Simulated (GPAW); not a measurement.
# InP (F-43m) in GPAW: further runs, part 2 of 2

GPAW 26.7.0.

### 3 Band structure, PBE, spin-orbit coupling, no magnetisation

The input, run.py:

```python
import numpy as np
from ase.dft.bandgap import bandgap
from ase.io import read, write
from ase.units import GPa
from gpaw import GPAW, PW
from gpaw.spinorbit import soc_eigenstates

atoms = read('InP.cif')

calc = GPAW(mode=PW(600),
            xc='PBE',
            kpts={'size': (6, 6, 6), 'gamma': True},
            occupations={'name': 'fermi-dirac', 'width': 0.05},
            nbands=18,
            convergence={'density': 1e-05, 'energy': 1e-05},
            maxiter=150,
            txt='gpaw.txt')
atoms.calc = calc
energy = atoms.get_potential_energy()
forces = atoms.get_forces()
stress = atoms.get_stress()
calc.write('gs.gpw')
write('result.traj', atoms)
print(f'Energy: {energy:.6f} eV')
print('Forces (eV/A):')
print(forces.round(4))
print('Stress (GPa):', (stress / GPa).round(3))
print('Fermi level:', round(calc.get_fermi_level(), 4), 'eV')
print(f'Gap: {bandgap(calc)[0]:.4f} eV, direct: {bandgap(calc, direct=True)[0]:.4f} eV')

path = atoms.cell.bandpath('GXWKGLUWLK,UX', npoints=60, eps=1e-4)
bs_calc = calc.fixed_density(kpts=path, symmetry='off', nbands=30,
                             convergence={'bands': 'CBM+6.0', 'eigenstates': 1e-6}, txt='bands.txt')
bs = bs_calc.band_structure()
bs.write('bs.json')
print(f'Gap on the path: {bandgap(bs_calc)[0]:.4f} eV')

soc = soc_eigenstates(bs_calc, theta=90, phi=45)
np.savetxt('soc_bands.dat', soc.eigenvalues(), fmt='%.4f')
mesh = soc_eigenstates('gs.gpw', theta=90, phi=45)
np.savetxt('soc_mesh.dat', mesh.eigenvalues(), fmt='%.4f')
print('Fermi level with spin-orbit coupling:', round(mesh.fermi_level, 4), 'eV')
```

The input, InP.cif:

```cif
data_InP
_cell_length_a 4.14435284
_cell_length_b 4.14435284
_cell_length_c 4.14435284
_cell_angle_alpha 60.00000000
_cell_angle_beta 60.00000000
_cell_angle_gamma 60.00000000
_space_group_name_H-M_alt 'P1'
_space_group_name_Hall 'P 1'
_space_group_IT_number 1
loop_
_space_group_symop_operation_xyz
'x,y,z'
loop_
_atom_site_label
_atom_site_type_symbol
_atom_site_symmetry_multiplicity
_atom_site_Wyckoff_symbol
_atom_site_fract_x
_atom_site_fract_y
_atom_site_fract_z
_atom_site_occupancy
In1 In 1 a 0.0000000000 0.0000000000 0.0000000000 1
P1 P 1 a 0.7500000000 0.7500000000 0.7500000000 1
```

Potentials or basis: GPAW PAW data sets (gpaw-data 1.2.1), pw.

The run is started by

```
$ OMP_NUM_THREADS=1 python run.py
```

gpaw.txt:

```text
__  _  _
 | _ |_)|_||  |
 |__||  | ||/\| - 26.7.0

Input parameters:
  mode=PW(ecut=600.0),
  convergence={'density': 1e-05, 'energy': 1e-05},
  kpts=MonkhorstPack(size=(6, 6, 6), gamma=True),
  maxiter=150,
  nbands=18,
  occupations=Occupations(name='fermi-dirac', width=0.05),
  xc=XC(name='PBE')

Diagonalizing LCAO Hamiltonian
Converting LCAO to pw mode

                         P

       In

Atoms  # Å, Bohr magnetons
|   | symbol |        x |        y |        z |    initial magnetic moments |
|---|--------|----------|----------|----------|-----------------------------|
| 0 |     In | 0.000000 | 0.000000 | 0.000000 | ( 0.0000,  0.0000,  0.0000) |
| 1 |      P | 6.216529 | 3.589115 | 2.537887 | ( 0.0000,  0.0000,  0.0000) |

Unit cell  # Å
| periodic |        x |        y |        z |  lengths |    angles |
|----------|----------|----------|----------|----------|-----------|
|      yes | 4.144353 | 0.000000 | 0.000000 | 4.144353 | 60.000000 |
|      yes | 2.072176 | 3.589115 | 0.000000 | 4.144353 | 60.000000 |
|      yes | 2.072176 | 1.196372 | 3.383850 | 4.144353 | 60.000000 |

Number of symmetries: 24
Symmetry operations  # r_c * U_cc + t_c -> r_c
|    | kind |            matrix            |
|----|------|------------------------------|
|  0 |  E   |  1, 0, 0,  0, 1, 0,  0, 0, 1 |
|  1 |  σ   |  1, 0, 0,  0, 0, 1,  0, 1, 0 |
|  2 |  σ   |  1, 0,-1,  0, 1,-1,  0, 0,-1 |
|  3 |  C3  |  1, 0,-1,  0, 0,-1,  0, 1,-1 |
|  4 |  C3  |  1,-1, 0,  0,-1, 1,  0,-1, 0 |
|  5 |  σ   |  1,-1, 0,  0,-1, 0,  0,-1, 1 |
|  6 |  σ   |  0, 1, 0,  1, 0, 0,  0, 0, 1 |
|  7 |  C3  |  0, 1, 0,  0, 0, 1,  1, 0, 0 |
|  8 |  C2  |  0, 1,-1,  1, 0,-1,  0, 0,-1 |
[... 144 lines left out ...]
- Maximum integral of absolute [eigenst]ate change: 4e-08 eV^2 / valence electron
maximum number of iterations: 150

SCF iterations
|iter     | |      energy | eigst |  dens |
|---------|-|-------------|-------|-------|
|iter:   1| |   -8.960630 | -0.28 |       |
|iter:   2| |   -8.883736 | -2.22 | -1.11 |
|iter:   3| |   -8.601643 | -1.75 | -1.15 |
|iter:   4| |   -8.601693 | -3.18 | -1.74 |
|iter:   5| |   -8.601820c| -3.94 | -2.24 |
|iter:   6| |   -8.601866c| -5.39 | -3.03 |
|iter:   7| |   -8.601871c| -6.47 | -3.53 |
|iter:   8| |   -8.601871c| -7.93c| -4.59 |
|iter:   9| |   -8.601871c| -8.29c| -5.32c|

Converged in 9 steps
Energy contributions relative to reference atoms: (reference = -169278.333319)

Energy contributions:
  Kinetic:          22.536782
  Coulomb:         -20.597291
  Zero:              0.128058
  External:          0.000000
  Xc:              -10.669413
  Entropy:          -0.000011
  Spinorbit:         0.000000
  ----------------------------
  Free energy:      -8.601876
  Extrapolated:     -8.601871

dipole moment: (-23.914845, -13.807242, -9.763195)  # |e|*Ang

Fermi level: 5.306
Eigenvalues  # (at kpt = [0.000, 0.000, 0.000])
| band index |      eig [eV] | occ [0-2] |
|------------|---------------|-----------|
|          0 |        -9.183 |     2.000 |
|          1 |        -9.183 |     2.000 |
|          2 |        -9.183 |     2.000 |
|          3 |        -9.029 |     2.000 |
|          4 |        -9.029 |     2.000 |
|          5 |        -6.600 |     2.000 |
[... 10 lines left out ...]
|         16 |        16.134 |     0.000 |
|         17 |        16.134 |     0.000 |

Gap: 0.709 eV
Transition (v -> c):
  (s=0, k=0, n=8, [0.00, 0.00, 0.00]) -> (s=0, k=0, n=9, [0.00, 0.00, 0.00])
No difference between direct/indirect transitions

Forces  # eV/Ang
|        x |        y |       z |
|----------|----------|---------|
| -0.00000 | -0.00000 | 0.00000 |  # In   0
| -0.00000 |  0.00000 | 0.00000 |  # P    1

Stress tensor  # eV/Ang^3
|         x |         y |         z |
|-----------|-----------|-----------|
| -0.019007 | -0.000000 |  0.000000 |
|  0.000000 | -0.019007 |  0.000000 |
|  0.000000 | -0.000000 | -0.019007 |

# Writing to gs.gpw (mode='')
```

Results:

```
Free energy             : -8.6019 eV
Pressure                : 3.0 GPa
Band gap on the k mesh  : 0.68 eV, direct
Band gap along the path : 0.68 eV, direct
```

Levels at the corners of the path, in eV from the valence-band top:
| point | band 16 | band 17 | band 18 | band 19 | band 20 | band 21 |
| --- | --- | --- | --- | --- | --- | --- |
| Γ | 0.00 | 0.00 | 0.00 | 0.68 | 0.68 | 3.69 |
| X | -2.43 | -2.32 | -2.32 | 1.73 | 1.73 | 2.24 |
| W | -2.99 | -2.94 | -2.89 | 4.26 | 4.26 | 4.33 |
| K | -3.30 | -1.99 | -1.98 | 2.32 | 2.33 | 4.34 |
| Γ | 0.00 | 0.00 | 0.00 | 0.68 | 0.68 | 3.69 |
| L | -1.08 | -0.96 | -0.96 | 1.47 | 1.47 | 4.66 |
| U | -3.30 | -1.99 | -1.98 | 2.32 | 2.33 | 4.34 |
| W | -2.99 | -2.94 | -2.89 | 4.26 | 4.26 | 4.33 |
| L | -1.08 | -0.96 | -0.96 | 1.47 | 1.47 | 4.66 |
| K | -3.30 | -1.99 | -1.98 | 2.32 | 2.33 | 4.34 |
| U | -3.30 | -1.99 | -1.98 | 2.32 | 2.33 | 4.34 |
| X | -2.43 | -2.32 | -2.32 | 1.73 | 1.73 | 2.24 |

Caveat: spin-orbit coupling was added after a scalar SCF, so levels and gaps hold it while energy, forces, pressure and moments don't; this program's spin-orbit splittings come out too wide for heavy elements.

### 4 Equation of state, revPBE+D3

The input, run.py:

```python
from ase.calculators.mixing import SumCalculator
from ase.eos import EquationOfState
from ase.io import Trajectory, read
from ase.units import GPa
from dftd3.ase import DFTD3
from gpaw import GPAW, PW

atoms = read('InP.xyz')

traj = Trajectory('eos.traj', 'w')
volumes, energies = [], []
for x in [0.94, 0.96, 0.98, 1.0, 1.02, 1.04, 1.06]:
    a = atoms.copy()
    a.set_cell(atoms.cell * x**(1 / 3), scale_atoms=True)
    calc = GPAW(mode=PW(600),
                xc='revPBE',
                kpts={'size': (6, 6, 6), 'gamma': True},
                occupations={'name': 'fermi-dirac', 'width': 0.05},
                nbands=18,
                convergence={'density': 1e-05, 'energy': 1e-05},
                maxiter=150,
                txt=f'eos-{x:.2f}.txt')
    a.calc = SumCalculator([calc, DFTD3(method='revpbe', damping='d3zero')])
    energies.append(a.get_potential_energy())
    volumes.append(a.get_volume())
    p = -a.get_stress()[:3].mean() / GPa
    calc.write(f'eos-{x:.2f}.gpw')
    traj.write(a)
    print(f'{x:.2f} {volumes[-1]:10.4f} A^3 {energies[-1]:14.6f} eV {p:9.3f} GPa', flush=True)

v0, e0, B = EquationOfState(volumes, energies, eos='birchmurnaghan').fit()
print(f'V0 = {v0:.4f} A^3, E0 = {e0:.6f} eV, B0 = {B / GPa:.2f} GPa')
```

The input, InP.xyz:

```xyz
2
Lattice="0.0000000000 2.9305000000 2.9305000000 2.9305000000 0.0000000000 2.9305000000 2.9305000000 2.9305000000 0.0000000000" Properties=species:S:1:pos:R:3 pbc="T T T"
In     0.0000000000      0.0000000000      0.0000000000
P      4.3957500000      4.3957500000      4.3957500000
```

Potentials or basis: the program's PAW data sets (release 1.2.1) made for this functional, pw.

The run is started by

```
$ OMP_NUM_THREADS=1 python run.py
```

It converged, with:

```
Equilibrium volume                      : 25.80 Å³/atom
Bulk modulus                            : 62 GPa
Pressure derivative of the bulk modulus : 4.7
```

Energy against volume, from the lowest point:
```
volume (Å³/atom)  energy (meV/atom)
          23.657              40.41
          24.160              22.68
          24.663              10.40
          25.167               3.01
          25.670               0.00
          26.173               0.88
          26.677               5.24
```

### 5 Equation of state, rSCAN

run.py, as its differences from that of step 4:

```diff
@@ -1,2 +1 @@
-from ase.calculators.mixing import SumCalculator
 from ase.eos import EquationOfState
@@ -4,6 +3,5 @@
 from ase.units import GPa
-from dftd3.ase import DFTD3
 from gpaw import GPAW, PW
 
-atoms = read('InP.xyz')
+atoms = read('POSCAR')
 
@@ -15,3 +13,3 @@
     calc = GPAW(mode=PW(600),
-                xc='revPBE',
+                xc='MGGA_X_RSCAN+MGGA_C_RSCAN',
                 kpts={'size': (6, 6, 6), 'gamma': True},
@@ -22,4 +20,4 @@
                 txt=f'eos-{x:.2f}.txt')
-    a.calc = SumCalculator([calc, DFTD3(method='revpbe', damping='d3zero')])
-    energies.append(a.get_potential_energy())
+    a.calc = calc
+    energies.append(a.get_potential_energy(force_consistent=True))
     volumes.append(a.get_volume())
```

The input, POSCAR:

```
InP
1.0
    0.0000000000      2.9305000000      2.9305000000
    2.9305000000      0.0000000000      2.9305000000
    2.9305000000      2.9305000000      0.0000000000
In P
1 1
Direct
    0.0000000000      0.0000000000      0.0000000000
    0.7500000000      0.7500000000      0.7500000000
```

Potentials or basis: GPAW PAW data sets (gpaw-data 1.2.1), pw.

The run is started by

```
$ OMP_NUM_THREADS=1 python run.py
```

It converged, with:

| Property | Result |
| --- | --- |
| Equilibrium volume | 25.64 Å³/atom (rough: see the caveat) |
| Bulk modulus | 69 GPa (rough) |

Energy against volume, from the lowest point:
```csv
volume (Å³/atom),energy (meV/atom)
23.657,38.11
24.160,20.40
24.663,8.53
25.167,1.90
25.670,0.00
26.173,2.30
26.677,8.37
```

Caveat: the PAW data sets were made with another functional, which shifts forces and pressure a little.

### 6 Against experiment

Step 3. A measured gap of InP is 1.4236 eV (direct; 1.6 K; a printed reference work, data compilation); the calculated 0.68 eV misses it by -0.75 eV. The value is that of PBE, without temperature or zero-point motion. Semilocal functionals fall short of measured gaps as a rule.

Step 4. Against the measured bulk modulus of InP, 71 GPa (a printed reference work, data compilation), the calculated 62 GPa is off by -13.0 %. The fit is for a static lattice scaled at fixed shape and fixed fractional positions.
